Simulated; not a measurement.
# Si under changes of volume

One of the cells (14.668 Å³/atom); the others are scaled copies at fixed shape and fractional positions:

```
Si
1.0
     2.62054    0.00000    0.00000
    -1.31027    2.26946    0.00000
     0.00000    0.00000    2.46635
Si
1
Direct
  0.00000 0.00000 0.00000
```

This isn't the form of Si at room conditions, which is diamond.

* Program: an electronic-structure code
* Functional: PBE0
* Potentials or basis: built-in PAW
* Cutoff: 420 eV (not typed: the program's choice for these potentials)
* k mesh: 6 × 6 × 6
* Occupations: fermi-dirac, width 0.05 eV
* Spin: no spin polarisation

| volume (Å³/atom) | energy over the lowest point (meV/atom) | pressure (GPa) |
| --- | --- | --- |
| 13.788 | ? | ? |
| 14.081 | 21.82 | 8.4 |
| 14.375 | 9.36 | 5.3 |
| 14.668 | 2.27 | 2.5 |
| 14.961 | 0.00 | 0.0 |
| 15.255 | 2.11 | -2.3 |
| 15.548 | 8.15 | -4.3 |

Question: What does the run at 13.788 Å³/atom give?

Answer: Energy over the lowest point 40.23 meV/atom; pressure 11.8 GPa.

Worked out: A Birch-Murnaghan fit of order 3 (a polynomial in V^(-2/3)) to the other rows has its minimum at 14.96 Å³/atom with B0 = V·E''(V) = 122 GPa and B' = 4.1 at fixed shape and positions, which overstates the stiffness. It gives 40.15 meV/atom at 13.788 Å³/atom, against the run's 40.23, and -dE/dV = 11.7 GPa, against 11.8.

Energies are extrapolated to zero smearing.

Caveats: all runs use coarse meshes; the PAW data sets come from PBE, with cores solved anew for the run's functional, which leaves a small shift of forces and pressure; the thresholds are loose for stress.

Cost: 7 timed runs behind this (PBE0 single point) needed 24 to 29 s of wall time each (median 26 s), on 2 threads of Intel Xeon at 2.5 GHz (Skylake/Cascade Lake). Launch command: `dft run input.yaml --threads 2 --pin off --max-ram 5632MiB --backend cpu --events-out ev --progress --plain --runs-dir out`. The hosts were shared, so the times are rough. The program was a development build.
